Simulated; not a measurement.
SrGe₃Pd: what symmetry allows forces and stress to be

```yaml
crystal:
  lattice:
    - [-2.21002, 2.03777, 5.02986]
    - [2.03777, -2.21002, 5.02986]
    - [2.38928, 2.38928, -5.10488]
  atoms:
    - { symbol: Sr, position: [0.00654, 0.00654, 0.99519] }
    - { symbol: Ge, position: [0.42126, 0.42126, 0.02910] }
    - { symbol: Ge, position: [0.74512, 0.24064, 0.49857] }
    - { symbol: Ge, position: [0.24064, 0.74512, 0.49857] }
    - { symbol: Pd, position: [0.63414, 0.63414, 0.97858] }
```

Computed with DFT PBE, scalar-relativistic, plane waves, PAW.

Settings: cutoff 420 eV, Γ-centred mesh 8×8×10 on the computed 5-atom cell, Gaussian smearing of 0.10 eV; no spin polarisation.

This distorted cell has space group Cm, with 2 operations.

Q: Without a calculation: in which directions can each atom feel a force?

A: A force must be left unchanged by every operation that keeps its atom in place, so it lies in the space that those operations leave fixed. Atoms that the group maps onto each other feel forces of one size.
| atom | site symmetry | operations at the site | equivalent to atom | allowed force (Cartesian) |
| --- | --- | --- | --- | --- |
| Sr1 | m | 2 | 1 | in the plane normal to (0.71, -0.71, 0.00) |
| Ge2 | m | 2 | 2 | in the plane normal to (0.71, -0.71, 0.00) |
| Ge3 | 1 | 1 | 3 | any direction |
| Ge4 | 1 | 1 | 3 | any direction |
| Pd5 | m | 2 | 5 | in the plane normal to (0.71, -0.71, 0.00) |

That leaves 9 independent force components of 15, tied by 2 conditions that the forces sum to zero, so 7 remain. A relaxation in this cell that keeps the symmetry moves the atoms in these directions alone.

Q: And the stress tensor?

A: It must be invariant under the point group, which leaves 4 independent components: xx = yy, yz = xz.

Q: Do the computed values obey this?

A: Yes. Forces (eV/Å):
```
Sr1 -0.001 -0.001 -0.877
Ge2 -0.189 -0.189 -1.249
Ge3  0.002  0.120  1.308
Ge4  0.120  0.002  1.308
Pd5  0.067  0.067 -0.490
```

Stress (GPa, compression positive, xx yy zz yz xz xy): 8.76 8.76 7.61 0.94 0.94 -2.87. The program imposes the same operations on density, forces and stress, so this confirms the analysis and is no independent test of the calculation.

The PBE single point behind this (5 atoms in its input) needed 44 s on one thread (processor not recorded). Launch command: `dft run input.yaml --threads 1 --pin off --max-ram 1331MiB --backend cpu --events-out ev --progress --plain --runs-dir out`. The program was a development build.
